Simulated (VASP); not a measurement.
# Ga2AsP (R3m) in VASP: notebook

One crystal, Ga2AsP, is run at these levels: PBEsol; tasks: single point.

All numbers are computed with VASP 6.6.1; they aren't measurements. Logs are shortened: lines on timing, memory, paths and dates and some standing lists are left out, and cuts for length are marked.

### Step 1. Starting point

It takes space group R3m (No. 160, trigonal). Conventional cell: a = 3.930 Å, b = 3.930 Å, c = 19.252 Å, α = 90.00°, β = 90.00°, γ = 120.00°. As (site symmetry 3m) is surrounded by 4 Ga at 2.42 to 2.45 Å. Around Ga (site symmetry 3m) lie 1 P at 2.36 Å and 3 As at 2.42 Å. Ga (site symmetry 3m) has 3 P at 2.39 Å and 1 As at 2.45 Å as nearest neighbours. P (site symmetry 3m) is surrounded by 4 Ga at 2.36 to 2.39 Å.

The cell comes from a database or a generator and needn't be the stable form of this composition.

### Step 2. Single point, PBEsol

INCAR reads:

```
SYSTEM = Ga2AsP
PREC     = Low            ! precision mode
ENCUT    = 460            ! plane-wave cutoff, eV
EDIFF    = 1E-6           ! SCF threshold, eV
ISMEAR   = 0              ! smearing method
SIGMA    = 0.05           ! smearing width, eV
LREAL    = .FALSE.        ! projectors in reciprocal space
LASPH    = .TRUE.         ! aspherical terms in the spheres
NELM     = 100            ! most SCF steps
ALGO     = Normal         ! electronic algorithm
ISIF     = 2              ! what is computed and relaxed
LWAVE    = .FALSE.        ! write WAVECAR
LCHARG   = .FALSE.        ! write CHGCAR
GGA      = PS             ! functional
ADDGRID  = .FALSE.
```

KPOINTS reads:

```
regular mesh
0
G
  4 4 4
  0 0 0
```

POSCAR reads:

```
Ga2AsP
1.0
    1.9651094380      1.1345564630      6.4172648725
   -1.9651094380      1.1345564630      6.4172648725
    0.0000000000     -2.2691129260      6.4172648725
As Ga P
1 2 1
Direct
    0.8878140000      0.8587490000      0.8719230000
    0.5139120000      0.4620610000      0.5269520000
    0.0102050000      0.0016220000      0.0001780000
    0.3712030000      0.3707640000      0.3937200000
```

Potentials or basis: VASP PAW PBE potentials, release 64 (As, Ga_d, P).

The run is started by

```sh
$ cat potpaw_PBE.64/As/POTCAR potpaw_PBE.64/Ga_d/POTCAR potpaw_PBE.64/P/POTCAR > POTCAR
$ mpirun -np 1 vasp_std > vasp.out
```

OUTCAR:

```text
SYSTEM = Ga2AsP
   PREC = Low
   ENCUT = 460
   EDIFF = 1E-6
   ISMEAR = 0
   LREAL = .FALSE.
   LASPH = .TRUE.
   NELM = 100
   ISIF = 2
   GGA = PS

 Found     36 irreducible k-points:

 Following reciprocal coordinates:
            Coordinates               Weight
  0.000000  0.000000  0.000000      1.000000
  0.250000  0.000000 -0.000000      2.000000
  0.000000  0.250000 -0.000000      2.000000
 -0.000000 -0.000000  0.250000      2.000000
  0.500000  0.000000 -0.000000      1.000000
  0.000000  0.500000 -0.000000      1.000000
   k-points           NKPTS =     36   k-points in BZ     NKDIM =     36   number of bands    NBANDS=     22
   number of dos      NEDOS =    301   number of ions     NIONS =      4
   total plane-waves  NPLWV =  46656
   dimension x,y,z NGX =    36 NGY =   36 NGZ =   36
   dimension x,y,z NGXF=    36 NGYF=   36 NGZF=   36
   ions per type =               1   2   1
   NGX,Y,Z   is equivalent  to a cutoff of   8.79,  8.79,  8.79 a.u.
   NGXF,Y,Z  is equivalent  to a cutoff of   8.79,  8.79,  8.79 a.u.
 SYSTEM =  Ga2AsP
   PREC   = low       normal or accurate (medium, high low for compatibility)
   ISTART =      0    job   : 0-new  1-cont  2-samecut
   ICHARG =      2    charge: 1-file 2-atom 10-const
   ISPIN  =      1    spin polarized calculation?
   LNONCOLLINEAR =      F non collinear calculations
   LSORBIT =      F    spin-orbit coupling
   LASPH  =      T    aspherical Exc in radial PAW
   ENCUT  =  460.0 eV  33.81 Ry    5.81 a.u.  11.90 11.90 11.90*2*pi/ulx,y,z
   NELM   =    100;   NELMIN=  2; NELMDL= -5     # of ELM steps
   EDIFF  = 0.1E-05   stopping-criterion for ELM
   LREAL  =      F    real-space projection
   EDIFFG = 0.1E-04   stopping-criterion for IOM
   NSW    =      0    number of steps for IOM
   IBRION =     -1    ionic relax: 0-MD 1-quasi-New 2-CG
   NFREE  =      0    steps in history (QN), initial steepest desc. (CG)
   ISIF   =      2    stress and relaxation
   ISYM   =      2    0-nonsym 1-usesym 2-fastsym
   POTIM  = 0.5000    time-step for ionic-motion
   TEBEG  =    0.0;   TEEND  =   0.0 temperature during run
   PSTRESS=    0.0 pullay stress
   NELECT =      36.0000    total number of electrons
   NUPDOWN=      -1.0000    fix difference up-down
   EMIN   =  10.00;   EMAX   =-10.00  energy-range for DOS
   EFERMI =   0.00;   METHOD = LEGACY
   ISMEAR =     0;   SIGMA  =   0.05  broadening in eV -4-tet -1-fermi 0-gaus
   EFERMI_NEDOS =   21; number of points for ismear=-14 and -15
   IALGO  =     38    algorithm
   IMIX   =      4    mixing-type and parameters
     AMIX     =   0.40;   BMIX     =  1.00
     AMIX_MAG =   1.60;   BMIX_MAG =  1.00
  volume/ion in A,a.u.               =      21.46       144.83
  Fermi-wavevector in a.u.,A,eV,Ry     =   1.225381  2.315633 20.429929  1.501557
  Thomas-Fermi vector in A             =   2.360421
   LORBIT       =      0    0 simple, 1 ext, 2 COOP (PROOUT), +10 PAW based schemes
   GGA     = PS    functional components
   LHFCALC =     F    Hartree Fock is set to
   AEXX    =    0.0000 exact exchange contribution
   IVDW    =     0    specifies the selected vdW correction
   LEPSILON=     F    determine dielectric tensor
   LRPA    =     F    only Hartree local field effects (RPA)
 non-spin polarized calculation
 Gauss-broadening in eV      SIGMA  =   0.05
  energy-cutoff  :      460.00
  volume of cell :       85.84
 maximum number of plane-waves:      1942
   NGX = 23   NGY = 23   NGZ = 23

 number of electron      36.0000093 magnetization

 Free energy of the ion-electron system (eV)
  ---------------------------------------------------
  ext. energy  EPLUGINS =         0.00000000
  ---------------------------------------------------
  free energy    TOTEN  =       -18.68054193 eV

  energy without entropy =      -18.68054193  energy(sigma->0) =      -18.68054193

 E-fermi :   4.5494     XC(G=0):  -9.8615

 val. band max:        4.2884371489   @ k =   0.0000   0.0000   0.0000
 cond. band min:       5.2263525951   @ k =   0.0000   0.0000   0.0000
 fundamental gap:      0.9379154461
 Fermi energy:         4.5493866232

 k-point     1 :       0.0000    0.0000    0.0000
  band No.  band energies     occupation
      1     -10.6563      2.00000
      2     -10.5826      2.00000
      3     -10.5619      2.00000
      4     -10.5170      2.00000
      5     -10.5000      2.00000
      6     -10.4908      2.00000
[... 14 lines left out ...]
     21       7.8073      0.00000
     22       7.8633      0.00000

 k-point     2 :       0.2500    0.0000   -0.0000
  band No.  band energies     occupation
      1     -10.6665      2.00000
      2     -10.5925      2.00000
      3     -10.5521      2.00000
      4     -10.5165      2.00000
      5     -10.4955      2.00000
      6     -10.4873      2.00000
[... 14 lines left out ...]
     21       7.7023      0.00000
     22       9.4105      0.00000

 k-point     3 :       0.0000    0.2500   -0.0000
  band No.  band energies     occupation
      1     -10.6674      2.00000
      2     -10.5954      2.00000
      3     -10.5426      2.00000
      4     -10.5162      2.00000
      5     -10.4973      2.00000
      6     -10.4877      2.00000
[... 14 lines left out ...]
     21       7.6644      0.00000
     22       9.4687      0.00000

 k-point     4 :      -0.0000   -0.0000    0.2500
  band No.  band energies     occupation
      1     -10.6697      2.00000
      2     -10.5862      2.00000
      3     -10.5625      2.00000
      4     -10.5171      2.00000
      5     -10.4990      2.00000
      6     -10.4819      2.00000
[... 14 lines left out ...]
     21       7.7043      0.00000
     22       9.5432      0.00000

 k-point     5 :       0.5000    0.0000   -0.0000
  band No.  band energies     occupation
      1     -10.6858      2.00000
      2     -10.6068      2.00000
      3     -10.5356      2.00000
      4     -10.5157      2.00000
      5     -10.4995      2.00000
      6     -10.4792      2.00000
[... 14 lines left out ...]
     21       8.6694      0.00000
     22       9.2109      0.00000

 k-point     6 :       0.0000    0.5000   -0.0000
  band No.  band energies     occupation
      1     -10.6881      2.00000
      2     -10.6058      2.00000
      3     -10.5244      2.00000
      4     -10.5160      2.00000
      5     -10.5027      2.00000
      6     -10.4798      2.00000
[... 14 lines left out ...]
     21       8.7399      0.00000
     22       8.9843      0.00000

 [... further k-points ...]

------------------------ aborting loop because EDIFF is reached ----------------------------------------

  FORCE on cell =-STRESS in cart. coord.  units (eV):
  Direction    XX          YY          ZZ          XY          YZ          ZX
  --------------------------------------------------------------------------------------
  -------------------------------------------------------------------------------------
  Total        1.2190410      0.3002198     -0.7619947     -0.4986936     -0.1964502      0.3693192
  in kB       22.7517502      5.6031971    -14.2215992     -9.3074421     -3.6664765      6.8928425
  external PRESSURE =       4.7111160 kB  Pullay stress =       0.0000000 kB

 VOLUME and BASIS-vectors are now :
 -----------------------------------------------------------------------------
  energy-cutoff  :      460.00
  volume of cell :       85.84
      direct lattice vectors                 reciprocal lattice vectors
     1.965109438  1.134556463  6.417264872     0.254438756  0.146900284  0.051943209
    -1.965109438  1.134556463  6.417264872    -0.254438756  0.146900284  0.051943209
     0.000000000 -2.269112926  6.417264872     0.000000000 -0.293800568  0.051943209

 POSITION                                       TOTAL-FORCE (eV/Angst)
 -----------------------------------------------------------------------------------
      0.05712      0.00308     16.80352         0.579334     -0.954254      1.059126
      0.10189     -0.08842      9.64467        -0.649490      0.947568     -0.536881
      0.01687      0.01301      0.07704        -0.105541     -0.546159     -0.159373
      0.00086     -0.05159      7.28800         0.175697      0.552844     -0.362872
 -----------------------------------------------------------------------------------
    total drift:                                0.001999      0.003693      0.072365

  FREE ENERGIE OF THE ION-ELECTRON SYSTEM (eV)
  ---------------------------------------------------
  free  energy   TOTEN  =       -18.6805419273 eV

  energy  without entropy=      -18.6805419273  energy(sigma->0) =      -18.68054193
```

It took 2 min on 1 thread of AMD EPYC, shared host; peak memory 0.14 GiB.

The run converged, but some of its settings lie outside the range that counts as converged, so its numbers aren't taken as properties of the crystal.

Results:

* Free energy: -18.6805 eV
* Pressure: 0.5 GPa
* Largest force: 1.539 eV/Å
* Band gap on the k mesh: 0.94 eV, direct

Caveat: the k mesh is coarse (spacing up to 0.47 Å⁻¹), so the values aren't converged; the PAW data sets were made with another functional, which shifts forces and pressure a little.

### Step 3. Single point, PBEsol

INCAR: that of step 2 with these lines changed.

```diff
@@ -1,3 +1,3 @@
 SYSTEM = Ga2AsP
-PREC     = Low            ! precision mode
+PREC     = Normal         ! precision mode
 ENCUT    = 460            ! plane-wave cutoff, eV
```

KPOINTS is that of step 2.

POSCAR reads:

```
Ga2AsP
1.0
    1.9651094380      1.1345564630      6.4172648725
   -1.9651094380      1.1345564630      6.4172648725
    0.0000000000     -2.2691129260      6.4172648725
As Ga P
1 2 1
Direct
    0.8750665300      0.8750665300      0.8750665300
    0.4975089600      0.4975089600      0.4975089600
    0.0024443000      0.0024443000      0.0024443000
    0.3749802200      0.3749802200      0.3749802200
```

Potentials or basis: VASP PAW PBE potentials, release 64 (As, Ga_d, P).

The run is started by

```sh
$ cat potpaw_PBE.64/As/POTCAR potpaw_PBE.64/Ga_d/POTCAR potpaw_PBE.64/P/POTCAR > POTCAR
$ mpirun -np 1 vasp_std > vasp.out
```

It took 53 s on 1 thread of AMD EPYC, shared host; peak memory 0.18 GiB.

The run converged, but some of its settings lie outside the range that counts as converged, so its numbers aren't taken as properties of the crystal.

What came out:

```yaml
Free_energy: -18.8036 eV
Pressure: -0.3 GPa
Largest_force: 0.032 eV/Å
Band_gap_on_the_k_mesh: 0.92 eV, direct
```

Caveat: the k mesh is coarse (spacing up to 0.47 Å⁻¹), so the values aren't converged; the PAW data sets were made with another functional, which shifts forces and pressure a little.

### Step 4. Single point, PBEsol

INCAR is that of step 3.

KPOINTS is that of step 3.

POSCAR reads:

```
Ga2AsP
1.0
    1.9651094380      1.1345564630      6.4172648725
   -1.9651094380      1.1345564630      6.4172648725
    0.0000000000     -2.2691129260      6.4172648725
As Ga P
1 2 1
Direct
    0.8878140000      0.8587490000      0.8719230000
    0.5139120000      0.4620610000      0.5269520000
    0.0102050000      0.0016220000      0.0001780000
    0.3712030000      0.3707640000      0.3937200000
```

The run is started by

```sh
$ cat potpaw_PBE.64/As/POTCAR potpaw_PBE.64/Ga_d/POTCAR potpaw_PBE.64/P/POTCAR > POTCAR
$ mpirun -np 1 vasp_std > vasp.out
```

It took 2 min on 1 thread of AMD EPYC, shared host; peak memory 0.2 GiB.

These settings aren't checked as converged: the numbers below hold their error.

What came out:

| Property | Result |
| --- | --- |
| Free energy | -18.6683 eV |
| Pressure | 0.3 GPa |
| Largest force | 1.556 eV/Å |
| Band gap on the k mesh | 0.93 eV, direct |

Caveat: the k mesh is coarse (spacing up to 0.47 Å⁻¹), so the values aren't converged; the PAW data sets were made with another functional, which shifts forces and pressure a little.

### Step 5. Single point, PBEsol

INCAR: that of step 4 with these lines changed.

```diff
@@ -1,3 +1,3 @@
 SYSTEM = Ga2AsP
-PREC     = Normal         ! precision mode
+PREC     = Accurate       ! precision mode
 ENCUT    = 460            ! plane-wave cutoff, eV
@@ -6,3 +6,3 @@
 SIGMA    = 0.05           ! smearing width, eV
-LREAL    = .FALSE.        ! projectors in reciprocal space
+LREAL    = Auto         
 LASPH    = .TRUE.         ! aspherical terms in the spheres
```

KPOINTS is that of step 4.

POSCAR reads:

```
Ga2AsP
1.0
    1.9651094380      1.1345564630      6.4172648725
   -1.9651094380      1.1345564630      6.4172648725
    0.0000000000     -2.2691129260      6.4172648725
As Ga P
1 2 1
Direct
    0.8750665300      0.8750665300      0.8750665300
    0.4975089600      0.4975089600      0.4975089600
    0.0024443000      0.0024443000      0.0024443000
    0.3749802200      0.3749802200      0.3749802200
```

Potentials or basis: VASP PAW PBE potentials, release 64 (As, Ga_d, P).

The run is started by

```sh
$ cat potpaw_PBE.64/As/POTCAR potpaw_PBE.64/Ga_d/POTCAR potpaw_PBE.64/P/POTCAR > POTCAR
$ mpirun -np 1 vasp_std > vasp.out
```

OUTCAR:

```text
SYSTEM = Ga2AsP
   PREC = Accurate
   ENCUT = 460
   EDIFF = 1E-6
   ISMEAR = 0
   LREAL = Auto
   LASPH = .TRUE.
   NELM = 100
   ISIF = 2
   GGA = PS

 Found     13 irreducible k-points:

 Following reciprocal coordinates:
            Coordinates               Weight
  0.000000  0.000000  0.000000      1.000000
  0.250000  0.000000 -0.000000      6.000000
  0.500000  0.000000 -0.000000      3.000000
[... 230 lines left out ...]

  FORCE on cell =-STRESS in cart. coord.  units (eV):
  Direction    XX          YY          ZZ          XY          YZ          ZX
  --------------------------------------------------------------------------------------
  -------------------------------------------------------------------------------------
  Total        0.0584734      0.0584734     -0.5355033      0.0000000      0.0000000      0.0000000
  in kB        1.0913277      1.0913277     -9.9944447      0.0000000      0.0000000      0.0000000
  external PRESSURE =      -2.6039298 kB  Pullay stress =       0.0000000 kB

 VOLUME and BASIS-vectors are now :
 -----------------------------------------------------------------------------
  energy-cutoff  :      460.00
  volume of cell :       85.84
      direct lattice vectors                 reciprocal lattice vectors
     1.965109438  1.134556463  6.417264872     0.254438756  0.146900284  0.051943209
    -1.965109438  1.134556463  6.417264872    -0.254438756  0.146900284  0.051943209
     0.000000000 -2.269112926  6.417264872     0.000000000 -0.293800568  0.051943209

 POSITION                                       TOTAL-FORCE (eV/Angst)
 -----------------------------------------------------------------------------------
      0.00000      0.00000     16.84660         0.000000     -0.000000      0.032928
      0.00000      0.00000      9.57794         0.000000      0.000000     -0.031654
      0.00000      0.00000      0.04706         0.000000      0.000000      0.007521
      0.00000      0.00000      7.21904         0.000000      0.000000     -0.008795
 -----------------------------------------------------------------------------------
    total drift:                                0.000000     -0.000000      0.000747

  FREE ENERGIE OF THE ION-ELECTRON SYSTEM (eV)
  ---------------------------------------------------
  free  energy   TOTEN  =       -18.8056766583 eV

  energy  without entropy=      -18.8056766583  energy(sigma->0) =      -18.80567666
```

stdout:

```text
POSCAR found type information on POSCAR AsGaP
 POSCAR found :  3 types and       4 ions
 scaLAPACK will be used
 -----------------------------------------------------------------------------
|                                                                             |
|                                                                             |
|     You have a (more or less) 'small supercell' and for smaller cells       |
|     it is recommended to use the reciprocal-space projection scheme!        |
|     The real-space optimization is not efficient for small cells and it     |
|     is also less accurate ...                                               |
|     Therefore, set LREAL=.FALSE. in the INCAR file.                         |
|                                                                             |
 -----------------------------------------------------------------------------

 -----------------------------------------------------------------------------
|                                                                             |
|                                                                             |
|     You enforced a specific xc type in the INCAR file but a different       |
|     I HOPE YOU KNOW WHAT YOU ARE DOING!                                     |
|                                                                             |
 -----------------------------------------------------------------------------

 LDA part: xc-table for (Slater+PW92), standard interpolation
 POSCAR, INCAR and KPOINTS ok, starting setup
 FFT: planning ... GRIDC
 FFT: planning ... GRID_SOFT
 FFT: planning ... GRID
 WAVECAR not read
 entering main loop
```

Run time: 2.6 min. Hardware: 1 thread of AMD EPYC, shared host; peak memory 0.27 GiB.

These settings aren't checked as converged: the numbers below hold their error.

Results:

* Free energy: -18.8057 eV
* Pressure: -0.3 GPa
* Largest force: 0.033 eV/Å
* Band gap on the k mesh: 0.92 eV, direct

Caveat: the k mesh is coarse (spacing up to 0.47 Å⁻¹), so the values aren't converged; the PAW data sets were made with another functional, which shifts forces and pressure a little.

### Step 6. Single point, PBEsol

INCAR is that of step 5.

KPOINTS is that of step 5.

POSCAR reads:

```
Ga2AsP
1.0
    1.9651094380      1.1345564630      6.4172648725
   -1.9651094380      1.1345564630      6.4172648725
    0.0000000000     -2.2691129260      6.4172648725
As Ga P
1 2 1
Direct
    0.8878140000      0.8587490000      0.8719230000
    0.5139120000      0.4620610000      0.5269520000
    0.0102050000      0.0016220000      0.0001780000
    0.3712030000      0.3707640000      0.3937200000
```

Potentials or basis: VASP PAW PBE potentials, release 64 (As, Ga_d, P).

The run is started by

```sh
$ cat potpaw_PBE.64/As/POTCAR potpaw_PBE.64/Ga_d/POTCAR potpaw_PBE.64/P/POTCAR > POTCAR
$ mpirun -np 1 vasp_std > vasp.out
```

Run time: 6.5 min. Hardware: 1 thread of AMD EPYC, shared host; peak memory 0.29 GiB.

The run converged, but some of its settings lie outside the range that counts as converged, so its numbers aren't taken as properties of the crystal.

What came out:

```yaml
Free_energy: -18.6703 eV
Pressure: 0.3 GPa
Largest_force: 1.557 eV/Å
Band_gap_on_the_k_mesh: 0.93 eV, direct
```

Caveat: the k mesh is coarse (spacing up to 0.47 Å⁻¹), so the values aren't converged; the PAW data sets were made with another functional, which shifts forces and pressure a little.

### Step 7. The reference run

An earlier run on the cell as given: functional PBE; potentials or basis VASP PAW PBE potentials, release 64 (As, Ga_d, P); cutoff 520 eV; k mesh 8 × 8 × 8; occupations fermi-dirac, width 0.05 eV; no spin polarisation.

- Pressure: 2.7 GPa
- Largest force: 0.054 eV/Å
- Band gap on the k mesh: 0.99 eV, direct
